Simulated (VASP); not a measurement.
# WO3 (P4/nmm) in VASP: a series of runs, part 3 of 3

VASP 6.6.1. The steps go on from the part before.

## 4. Phonons, PBEsol

The input, POSCAR:

```
WO3
1.0
    5.3031000000      0.0000000000      0.0000000000
    0.0000000000      5.3031000000      0.0000000000
    0.0000000000      0.0000000000      3.9348000000
W O
2 6
Direct
    0.0000000000      0.5000000000      0.0664000000
    0.5000000000      0.0000000000      0.9336000000
    0.0000000000      0.5000000000      0.5060000000
    0.5000000000      0.0000000000      0.4940000000
    0.2500000000      0.2500000000      0.0000000000
    0.7500000000      0.2500000000      0.0000000000
    0.7500000000      0.7500000000      0.0000000000
    0.2500000000      0.7500000000      0.0000000000
```

The input, INCAR.step1:

```
ALGO = Fast
EDIFF = 1E-8
EDIFFG = -0.002
ENCUT = 600
GGA = PS
IBRION = 2
ISIF = 3
ISMEAR = 0
LASPH = True
LCHARG = False
LREAL = False
LWAVE = False
NELM = 80
NSW = 40
PREC = Accurate
SIGMA = 0.02
```

The input, INCAR.step2:

```
ALGO = Fast
EDIFF = 1E-8
ENCUT = 600
GGA = PS
IBRION = 6
ISIF = 2
ISMEAR = 0
LASPH = True
LCHARG = False
LREAL = False
LWAVE = False
NELM = 80
NFREE = 2
NSW = 1
POTIM = 0.015
PREC = Accurate
SIGMA = 0.02
```

The input, KPOINTS:

```
k-points
0
Gamma
  4 4 5
```

Potentials or basis: VASP PAW PBE potentials, release 64 (W_sv, O).

Started as:

```console
cat potpaw_PBE.64/W_sv/POTCAR potpaw_PBE.64/O/POTCAR > POTCAR
cp INCAR.step1 INCAR
mpirun -np 1 vasp_std > vasp.out
cp CONTCAR POSCAR
cp INCAR.step2 INCAR
mpirun -np 1 vasp_std > vasp.out
```

OUTCAR:

```text
EDIFF = 1E-8
   ENCUT = 600
   GGA = PS
   IBRION = 6
   ISIF = 2
   ISMEAR = 0
   LASPH = True
   LREAL = False
   NELM = 80
   NFREE = 2
   NSW = 1
   POTIM = 0.015
   PREC = Accurate

 ion  position               nearest neighbor table
   1  0.000  0.500  0.059-   3 1.77   5 1.90   6 1.90   7 1.90   8 1.90   3 2.14
   2  0.500  0.000  0.941-   4 1.77   5 1.90   6 1.90   7 1.90   8 1.90   4 2.14
   3  0.000  0.500  0.512-   1 1.77   1 2.14
   4  0.500  0.000  0.488-   2 1.77   2 2.14
   5  0.250  0.250  0.000-   2 1.90   1 1.90
   6  0.750  0.250  0.000-   2 1.90   1 1.90
   7  0.750  0.750  0.000-   2 1.90   1 1.90
   8  0.250  0.750  0.000-   2 1.90   1 1.90

  LATTYP: Found a simple tetragonal cell.
 ALAT       =     5.3360451145
 C/A-ratio  =     0.7333840490

  Lattice vectors:

 A1 = (   5.3360451145,   0.0000000000,   0.0000000000)
 A2 = (   0.0000000000,   5.3360451145,   0.0000000000)
 A3 = (   0.0000000000,   0.0000000000,   3.9133703717)

Analysis of symmetry for initial positions (statically):
=====================================================================
 Subroutine PRICEL returns:
 Original cell was already a primitive cell.

 Routine SETGRP: Setting up the symmetry group for a
 simple tetragonal supercell.

 Subroutine GETGRP returns: Found 16 space group operations
 (whereof  8 operations were pure point group operations)
 out of a pool of 16 trial point group operations.

The static configuration has the point symmetry D_2d.
 The point group associated with its full space group is D_4h.

Analysis of symmetry for dynamics (positions and initial velocities):
[... 1380 lines left out ...]
     37       6.5689      0.00000
     38       6.6104      0.00000

 [... further k-points ...]

------------------------ aborting loop because EDIFF is reached ----------------------------------------

  FORCE on cell =-STRESS in cart. coord.  units (eV):
  Direction    XX          YY          ZZ          XY          YZ          ZX
  --------------------------------------------------------------------------------------
  -------------------------------------------------------------------------------------
  Total       -0.0125019     -0.0125019     -0.0030288      0.0013919      0.0000235     -0.0000235
  in kB       -0.1797615     -0.1797615     -0.0435505      0.0200140      0.0003383     -0.0003386
  external PRESSURE =      -0.1343578 kB  Pullay stress =       0.0000000 kB
[... 23 lines left out ...]
  FREE ENERGIE OF THE ION-ELECTRON SYSTEM (eV)
  ---------------------------------------------------
  free  energy   TOTEN  =       -76.1021501492 eV

  energy  without entropy=      -76.1021501492  energy(sigma->0) =      -76.10215015

 INTERNAL STRAIN TENSORS FROM DISPLACED ATOMS
 ============================================

 INTERNAL STRAIN TENSOR FOR ION    1 for displacements in x,y,z  (eV/Angst):
          X           Y           Z          XY          YZ          ZX
  --------------------------------------------------------------------------------
  x     0.00000     0.00000     0.00000     0.00000     0.00000    -9.42833
  y     0.00000     0.00000     0.00000     0.00000    -9.42832     0.00000
  z   -13.25899   -13.25899    58.32112     0.00000     0.00000     0.00000

 INTERNAL STRAIN TENSOR FOR ION    8 for displacements in x,y,z  (eV/Angst):
          X           Y           Z          XY          YZ          ZX
  --------------------------------------------------------------------------------
  x     0.00000     0.00000     0.00000     0.00000    -0.00000     0.00000
  y     0.00000     0.00000     0.00000     0.00000    -0.00000    -0.00000
  z    -0.00000    -0.00000     0.00000    -0.00000     0.00000    -0.00000

 Eigenvectors and eigenvalues of the dynamical matrix
 ----------------------------------------------------

   1 f  =   31.051343 THz   195.101343 2PiTHz 1035.761316 cm-1   128.417979 meV
             X         Y         Z           dx          dy          dz
      0.000000  2.668023  0.231555     0.000000    0.000000    0.019359
      2.668023  0.000000  3.681815     0.000000    0.000000    0.019359
      0.000000  2.668023  2.003292    -0.000000   -0.000000    0.063888
      2.668023  0.000000  1.910079    -0.000000   -0.000000    0.063888
      1.334011  1.334011  0.000000     0.348983   -0.348983   -0.064756
      4.002034  1.334011  0.000000    -0.348983   -0.348983   -0.064756
      4.002034  4.002034  0.000000    -0.348983    0.348983   -0.064756
      1.334011  4.002034  0.000000     0.348983    0.348983   -0.064756
[... 243 lines left out ...]
  24 f/i=    5.491380 THz    34.503359 2PiTHz  183.172724 cm-1    22.710513 meV
             X         Y         Z           dx          dy          dz
      0.000000  2.668023  0.231555    -0.273612   -0.151118    0.000000
      2.668023  0.000000  3.681815    -0.273612   -0.151118    0.000000
      0.000000  2.668023  2.003292     0.226966    0.125355    0.000000
      2.668023  0.000000  1.910079     0.226966    0.125355    0.000000
      1.334011  1.334011  0.000000     0.382657    0.252770   -0.022421
      4.002034  1.334011  0.000000     0.316812    0.133553    0.077740
      4.002034  4.002034  0.000000     0.382657    0.252770    0.022421
      1.334011  4.002034  0.000000     0.316812    0.133553   -0.077740

 ELASTIC MODULI CONTR FROM IONIC RELAXATION (kBar)
 Direction    XX          YY          ZZ          XY          YZ          ZX
 --------------------------------------------------------------------------------
 XX        -555.6789   -555.6789    460.4749      0.0000     -0.0000     -0.0000
 YY        -555.6789   -555.6789    460.4749      0.0000     -0.0000     -0.0000
 ZZ         460.4749    460.4749  -3616.8364      0.0000      0.0000      0.0000
 XY           0.0000      0.0000      0.0000     -0.0000      0.0000     -0.0000
 YZ          -0.0000     -0.0000      0.0000      0.0000    -74.3219      0.0000
 ZX          -0.0000     -0.0000      0.0000     -0.0000      0.0000    -74.3220
 --------------------------------------------------------------------------------
```

OSZICAR.step1:

```text
N       E                     dE             d eps       ncg     rms          rms(c)
DAV:   1     0.762016166500E+03    0.76202E+03   -0.40294E+04  1456   0.194E+03
DAV:   2    -0.325683066929E+02   -0.79458E+03   -0.76899E+03  1636   0.533E+02
[... 230 lines left out ...]
       N       E                     dE             d eps       ncg     rms          rms(c)
DAV:   1    -0.761011799216E+02   -0.10277E-06   -0.12510E-04  1392   0.965E-02    0.543E-03
RMM:   2    -0.761011799994E+02   -0.77792E-07   -0.10886E-05  1642   0.208E-02    0.324E-03
RMM:   3    -0.761011799965E+02    0.29040E-08   -0.16315E-06  1527   0.764E-03    0.237E-03
RMM:   4    -0.761011799789E+02    0.17640E-07   -0.30543E-07  1586   0.329E-03    0.177E-03
RMM:   5    -0.761011799989E+02   -0.20074E-07   -0.70687E-08  1315   0.165E-03    0.541E-04
RMM:   6    -0.761011800083E+02   -0.94051E-08   -0.14526E-08   807   0.779E-04
  20 F= -.76101180E+02 E0= -.76101180E+02  d E =-.161025E-05
```

It took 27 min on 1 thread of Intel Xeon 6975P-C (Granite Rapids), shared host; peak memory 0.47 GiB.

Results:

| Item | Value |
| --- | --- |
| Relaxed volume | 13.93 Å³/atom |
| Relaxed cell | a = 5.336 Å, b = 5.336 Å, c = 3.913 Å, α = 90.00°, β = 90.00°, γ = 90.00° |
| Space group after relaxing (to 0.05 Å) | P4/nmm (No. 129) |
| Highest phonon frequency at Γ, LO-TO splitting left out | 1036 cm⁻¹ |
| Most unstable mode | 183i cm⁻¹ |

The path:
```csv
step,energy change (eV),largest force (eV/Å),pressure (GPa),volume (Å³)
1,0.0000,1.3987,4.42,110.66
2,0.5358,2.6040,-11.71,116.88
3,-0.0499,0.1206,0.13,111.89
4,-0.0503,0.0620,0.41,111.80
5,-0.0503,0.0837,0.48,111.78
6,-0.0526,0.2468,-1.47,112.52
7,-0.0550,0.1346,-0.68,112.21
8,-0.0592,0.1035,-0.25,111.73
9,-0.0601,0.0823,0.10,111.37
10,-0.0596,0.1708,-0.26,111.44
11,-0.0603,0.0419,-0.01,111.39
12,-0.0604,0.0288,0.02,111.39
13,-0.0606,0.0034,0.08,111.40
14,-0.0606,0.0064,0.09,111.40
15,-0.0605,0.0048,-0.24,111.55
16,-0.0606,0.0027,-0.01,111.45
17,-0.0606,0.0064,0.00,111.43
18,-0.0606,0.0063,0.00,111.43
19,-0.0606,0.0024,0.00,111.43
20,-0.0606,0.0005,0.00,111.43
```

Final structure:
```
CELL_PARAMETERS angstrom
5.33605 0.00000 0.00000
0.00000 5.33605 0.00000
0.00000 0.00000 3.91337
ATOMIC_POSITIONS crystal
W 0.00000 0.50000 0.05917
W 0.50000 0.00000 0.94083
O 0.00000 0.50000 0.51191
O 0.50000 0.00000 0.48809
O 0.25000 0.25000 0.00000
O 0.75000 0.25000 0.00000
O 0.75000 0.75000 0.00000
O 0.25000 0.75000 0.00000
```

Phonon frequencies in cm⁻¹ (negative: imaginary):
```
              q point                                                                                   frequencies
(0.000, 0.000, 0.000)  -183 -183 -43 0 0 0 130 237 237 244 244 244 305 305 316 359 359 427 447 596 596 770 774 1036
```

Caveat: some modes are imaginary; the PAW data sets were made with another functional, which shifts forces and pressure a little.

## 5. Overview

```csv
task,cell,cutoff (eV),gap on the mesh (eV),pressure (GPa),largest force (eV/Å)
electric field gradients,as given,520,0.54,4.6,1.40
core levels,as given,520,0.54,4.6,1.40
phonons,relaxed,600,-,-,-
```

Alike in all rows: level PBEsol; potentials or basis VASP PAW PBE potentials, release 64 (W_sv, O); no spin polarisation; k mesh 4 × 4 × 5; smearing gaussian 0.02 eV.

Caveats: the PAW data sets were made with another functional, which shifts forces and pressure a little; spin-orbit coupling is left out, which moves the levels of the heavy elements (some runs); an odd mesh through Γ misses points on the zone boundary, where band edges often lie (some runs); the cell was measured hot, at 1200 K (some runs); some modes are imaginary (some runs).

Total energies depend on the potentials used, so only differences within one code and one set of settings carry meaning.
